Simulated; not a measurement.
## SCF log, MnNi

MnNi is taken as an experimental structure (space group P4/mmm), 2 atoms in the cell. Source: COD entry 1523522, which need not be the ambient phase.

Computed with a development build ahead of 0.2.0, DFT, PBEsol, PAW, plane waves, scalar-relativistic.

The input:

```yaml
crystal:
  lattice:
    - [2.61, 0.0, 0.0]
    - [0.0, 2.61, 0.0]
    - [0.0, 0.0, 3.49]
  atoms:
    - { symbol: Ni, position: [0.5, 0.5, 0.5], spin: 1.68 }
    - { symbol: Mn, position: [0.0, 0.0, 0.0], spin: 3.78 }
magnetization:
  spin_polarized: true
  initial_magnetization: 5.46
  spin_locking: { lock_magnetization: hard }
hamiltonian:
  xc: pbesol
  pseudopotentials: { kind: paw }
basis:
  ecutwfc: 420
kpoints:
  mp_grid: { grid: [10, 10, 7] }
scf:
  occupations: { method: gaussian, width: 0.1 }
  lower_state_search: "off"
  max_iter: 150
output:
  forces: true
  stress: true
```

What the program printed (shortened):

```
Warning: output.stress: scf.convergence.dr2_threshold = 1e-7 eV (the SCF's general default) is looser than the 2e-10 eV advised for a printed stress (1e-10 eV for each atom of the cell: 2). [...]
Pseudopotentials: kind: paw
Pseudopotential: Ni, paw, valence charge 18, recommended cutoff 420 eV (normal), Ni.paw
Pseudopotential: Mn, paw, valence charge 15, recommended cutoff 420 eV (normal), Mn.paw
Functional definition: PBEsol
Crystal: 2 atoms, lattice volume = 23.774 Å³
Basis set: ecut = 420 eV, 487 PW (Γ), exchange–correlation on 36×36×48 points (8 copies of the dense FFT grid, shifted against one another)
Bands: 24, of which v1, the nominal top of the filled ones, is band 17 counted from 1 (16 counted from 0)
Symmetry: 16 space group operations
Space group: P4/mmm (ITA 123), of the structure as read, at distance tolerance 2.9e-5 Å
Magnetic group: BNS 123.339 (UNI 999), of the structure as read, at distance tolerance 2.9e-5 Å
k-points: 84 of 700
Non-local potential: Ni, projectors of the file, l = 0: 3, l = 1: 2, l = 2: 3, l = 3: 1
Non-local potential: Mn, projectors of the file, l = 0: 3, l = 1: 2, l = 2: 3, l = 3: 1
PAW frozen core: Ni, regenerated for the run's functional, and the local potential with it (the file was generated under x = pbe(κ = 0.804, μ = 0.2195149727645171), c = pbe(β = 0.06672455060314922))
PAW frozen core: Mn, regenerated for the run's functional, and the local potential with it (the file was generated under x = pbe(κ = 0.804, μ = 0.2195149727645171), c = pbe(β = 0.06672455060314922))
Initial density: superposition of atomic densities (chi_scale 0.1, normalization cell)
Starting moments: Σ|m| = 5.46 μB on 2 of 2 sites
Initial wavefunctions: pseudopotential atomic-orbital guess
Functional: x = pbesol(κ = 0.804, μ = 0.12345679012345678), c = pbesol(β = 0.046)
iter 1 solved again at ethr=6.66e-4 eV; its pass at ethr=3.10e-3 eV (dr2=2.20e-1 eV) is discarded
SCF iter   1: F=—  HF=-9672.312055 eV  |F-HF|=—  |Δ(HF+E_count)|=         —  Δρ=4.97e-2 (↑2.83e-2 ↓4.97e-2)  dr2=2.20e-1  dr2_m=3.07e-1  M=5.460 μB ∫|m|=5.460 μB  β_m=0.30  ethr=6.66e-4  ⟨swp⟩=1.0  Hψ=19591  notcnv=0
preconditioner: auto → none  [metal: Δε(μ)=0.048 eV  Ē_g=8.913 eV  σ=0.100 eV  W_gap=0.25  n_scr=6 (ndim 8)  ℏωp=31.4 eV  f_vac=0.000  D(μ)=1.65/eV (n_scr^D=18)  sad-step TF]
SCF iter   2: F=—  HF=-9672.461790 eV  |F-HF|=—  |Δ(HF+E_count)|=   1.50e-1  Δρ=3.12e-2 (↑2.36e-2 ↓3.12e-2)  dr2=4.77e-2  dr2_m=1.52e-1  M=5.460 μB ∫|m|=5.460 μB  β_m=0.61  ethr=6.66e-4  ⟨swp⟩=2.0  Hψ=5286  notcnv=0
SCF iter   3: F=—  HF=-9673.031960 eV  |F-HF|=—  |Δ(HF+E_count)|=   5.70e-1  Δρ=1.15e-1 (↑3.31e-2 ↓1.15e-1)  dr2=4.41e0  dr2_m=4.19e-1  M=5.460 μB ∫|m|=5.460 μB  β_m=0.28  ethr=1.44e-4  ⟨swp⟩=2.7  Hψ=9382  notcnv=0  defer=42  recentre
SCF iter   4: F=—  HF=-9672.635651 eV  |F-HF|=—  |Δ(HF+E_count)|=   3.96e-1  Δρ=1.06e-2 (↑1.06e-2 ↓1.05e-2)  dr2=4.17e-2  dr2_m=6.13e-3  M=5.460 μB ∫|m|=5.460 μB  β_m=0.30  ethr=1.44e-4  ⟨swp⟩=2.9  Hψ=9035  notcnv=0  defer=303
SCF iter   5: F=—  HF=-9672.642872 eV  |F-HF|=—  |Δ(HF+E_count)|=   7.22e-3  Δρ=2.77e-3 (↑2.77e-3 ↓2.51e-3)  dr2=1.36e-3  dr2_m=9.57e-4  M=5.460 μB ∫|m|=5.460 μB  β_m=0.46  ethr=1.26e-4  ⟨swp⟩=1.9  Hψ=5732  notcnv=0  defer=304
SCF iter   6: F=—  HF=-9672.646098 eV  |F-HF|=—  |Δ(HF+E_count)|=   3.23e-3  Δρ=7.27e-3 (↑2.09e-3 ↓7.27e-3)  dr2=1.79e-2  dr2_m=2.00e-3  M=5.460 μB ∫|m|=5.460 μB  β_m=0.46  ethr=4.12e-6  ⟨swp⟩=2.0  Hψ=6341  notcnv=0  defer=304
SCF iter   7: F=—  HF=-9672.644957 eV  |F-HF|=—  |Δ(HF+E_count)|=   1.14e-3  Δρ=7.06e-4 (↑4.46e-4 ↓7.06e-4)  dr2=2.71e-5  dr2_m=6.34e-5  M=5.460 μB ∫|m|=5.460 μB  β_m=0.58  ethr=4.12e-6  ⟨swp⟩=2.0  Hψ=5081  notcnv=0  defer=304
SCF iter   8: F=—  HF=-9672.645063 eV  |F-HF|=—  |Δ(HF+E_count)|=   1.06e-4  Δρ=3.28e-4 (↑1.02e-4 ↓3.28e-4)  dr2=2.61e-5  dr2_m=7.30e-6  M=5.460 μB ∫|m|=5.460 μB  β_m=0.64  ethr=8.22e-8  ⟨swp⟩=2.0  Hψ=6341  notcnv=0  defer=304
SCF iter   9: F=—  HF=-9672.645063 eV  |F-HF|=—  |Δ(HF+E_count)|=   1.59e-7  Δρ=9.02e-5 (↑2.99e-5 ↓9.02e-5)  dr2=1.94e-6  dr2_m=5.56e-7  M=5.460 μB ∫|m|=5.460 μB  β_m=0.82  ethr=7.91e-8  ⟨swp⟩=1.4  Hψ=3966  notcnv=0  defer=304
SCF iter  10: F=—  HF=-9672.645063 eV  |F-HF|=—  |Δ(HF+E_count)|=   2.27e-7  Δρ=3.31e-5 (↑2.21e-5 ↓3.31e-5)  dr2=2.43e-7  dr2_m=1.41e-7  M=5.460 μB ∫|m|=5.460 μB  β_m=0.77  ethr=5.88e-9  ⟨swp⟩=1.6  Hψ=4518  notcnv=0  defer=304
SCF iter  11: F=-9672.645063 eV  HF=-9672.645063 eV  |F-HF|=3.63e-8  |Δ(HF+E_count)|=   1.13e-9  Δρ=1.32e-5 (↑2.77e-6 ↓1.32e-5)  dr2=4.23e-8  dr2_m=1.02e-8  M=5.460 μB ∫|m|=5.460 μB  ethr=3.03e-10  ⟨swp⟩=4.0  Hψ=12221  notcnv=0
SCF 1 converged in 11 iterations: F = -9672.645063 eV  dr2 = 4.23e-8
  greatest PAW one-centre occupation: 1.002 electrons in one spin orbital (limit 2), on the Mn atom at site 1 (counted from 0), in its partial waves of l = 1
SCF converged after 11 iterations
Stability checked in part: among states of this total moment the steps that led to this state did not find it unstable. No probe was made; neither looks for a lower state of another moment (fixed_total_moment; see scf.lower_state_search)
Magnetization: 5.4600 μB (19.2300 up, 13.7700 down)
Absolute magnetization: 5.4602 μB (∫|ρ↑−ρ↓|, with the PAW one-centre terms)
Spin contamination: 0.0195 ħ² per cell (⟨S²⟩ above its minimum at these occupations)
Per-site moments (μB) at R_I (Å): [(1.2076, 1.0477), (3.8680, 1.0477)]
Free energy (F): -9672.645063 eV
Harris-Foulkes:  -9672.645063 eV  (|F-HF|=3.63e-8)
Internal energy: -9672.638392 eV  (E = F + TS)
E sigma→0 (E₀):  -9672.641728 eV
Entropy (-TS):   -0.006671 eV (-3.336 meV/atom)
Fermi energy:    18.067272 (↑ 19.392541, ↓ 16.742003) eV
--- Per-component energies (eV) ---
  E_band       = -495.497791
  E_kinetic    = 585.387345
  E_local      = -5304.008281  (includes V_loc(G=0)·N_el)
  E_nonlocal   = 884.433545
  E_hartree    = 2207.405083
  E_xc         = -197.290240
  E_vxc        = -254.348552  (∫ρ·V_xc dr)
  E_paw        = -2866.720576  (= ΣΔE_a)
  E_vpaw       = -821.763524  (= ΣTr[D̂ρ^β])
  E_aug_tail   = 0.000423  (compensation charges beyond the density's cutoff)
  E_ewald      = -4982.212629
  E_core_change = 0.366939  (= ΣΔE_core)
  E_smearing   = -0.006671  (= −TS)
  E_closure    = 0.000000  (closes the sum)
  Σ components = -9672.645063   (vs F -9672.645063, Δ=0.00e0)
--- Forces (eV/Å), atoms counted from 1 ---
  atom   1  Ni     0.00000000    -0.00000000     0.00000000
  atom   2  Mn    -0.00000000    -0.00000000     0.00000000
  max |Σ_I F_I| component: 1.28e-29 eV/Å
--- Stress (GPa, compression-positive) ---
       20.633472       0.000000       0.000000
        0.000000      20.633472       0.000000
        0.000000       0.000000       6.675294
  P = ⅓ Tr σ = 15.9807 GPa (159.807 kbar)
```

For a metal this mesh leaves errors of several meV/atom.

The run took 3.2 s on 2 threads of Arm Neoverse V2 (shared host), peak memory 0.35 GiB.
